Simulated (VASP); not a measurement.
Write the native input for VASP 6.6.1 that does the following.

```yaml
Task: single point
Functional: PBE
Potentials_or_basis: VASP PAW PBE potentials, release 64 (Y_sv, Cu, As)
Cutoff: 520 eV
k_mesh: 4 × 4 × 2
Occupations: gaussian, width 0.1 eV
Spin: no spin polarisation
Dipole_correction: no
Further_INCAR_settings: ALGO = Normal; EDIFF = 1e-07; NBANDS = 42
```

The structure of YCuAs2 lies in POSCAR:

```
YCuAs2
1.0
    3.8791863900      0.0000000000      0.0000000000
    0.0000000000      3.8791863900      0.0000000000
    0.0000000000      0.0000000000      9.9468936900
Y Cu As
2 2 4
Direct
    0.0000000000      0.5000000000      0.7637229000
    0.5000000000      0.0000000000      0.2362770700
    0.5000000000      0.5000000000      0.5000000000
    0.0000000000      0.0000000000      0.5000000000
    0.0000000000      0.0000000000      0.0000000000
    0.5000000000      0.5000000000      0.0000000000
    0.0000000000      0.5000000000      0.3424831900
    0.5000000000      0.0000000000      0.6575167800
```

The cell comes from a database or a generator and needn't be the stable form of this composition.

These files were run (other wordings do the same):

INCAR

```
  PREC = Accurate
  ENCUT = 520
  EDIFF = 1E-7
  ISMEAR = 0
  SIGMA = 0.1
  LREAL = F
  LASPH = T
  NELM = 100
  ALGO = Normal
  ISIF = 2
  LWAVE = F
  LCHARG = T
  GGA = PE
  LELF = T
  LVHAR = T
  NBANDS = 42
```

KPOINTS

```
Automatic mesh
0
Gamma
  4 4 2
```

Potentials or basis: VASP PAW PBE potentials, release 64 (Y_sv, Cu, As).

The run is started by

```sh
$ cat potpaw_PBE.64/Y_sv/POTCAR potpaw_PBE.64/Cu/POTCAR potpaw_PBE.64/As/POTCAR > POTCAR
$ mpirun -np 1 vasp_std > vasp.out
```

It gave:

```
Pressure               : 1.3 GPa
Largest force          : 0.301 eV/Å
Band gap on the k mesh : none (metal or under the smearing width)
```

Caveat: the k mesh is coarse (spacing up to 0.40 Å⁻¹), so the values aren't converged.

Wall time 110 s on 1 thread of Intel(R) Xeon(R) Platinum 8488C (Sapphire Rapids), on a shared host, peak memory 0.29 GiB.
